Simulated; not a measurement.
# What moves the gap on the k mesh of MgSe?

```yaml
crystal:
  lattice:
    - [0.00000, 2.73372, 2.73372]
    - [2.73372, 0.00000, 2.73372]
    - [2.73372, 2.73372, 0.00000]
  atoms:
    - { symbol: Mg, position: [0.00000, 0.00000, 0.00000] }
    - { symbol: Se, position: [0.50000, 0.50000, 0.50000] }
```

Atoms are numbered in the order listed.

Structure from Materials Project entry mp-10760 (possibly hypothetical), not relaxed further.

Method: DFT, r2SCAN, all-electron LAPW, scalar-relativistic.

Settings: a Γ-centred 10×10×10 k mesh, Fermi–Dirac smearing of 0.01 eV, basis error target 1 meV/atom, no spin polarisation.

Semilocal functionals give too small gaps.

In this reference run the gap on the k mesh is 2.48 eV. Each change below is made alone, on the same k mesh, with fractional coordinates held unless an atom is moved; x, y and z are the Cartesian axes.

Order the changes by the shift of the gap on the k mesh, most negative first.
A. no relativity
B. functional pbesol
C. volume scaled by 0.9405
D. functional pbe
E. volume scaled by 1.03
F. functional lda

F (-0.83 eV), B (-0.72 eV), D (-0.68 eV), E (-0.05 eV), A (+0.04 eV), C (+0.11 eV).

Timing: 7 timed runs behind this (inputs of 2 atoms) needed 7.4 to 12 s of wall time each (median 7.8 s), on one thread (processor not recorded). The program was a development build.
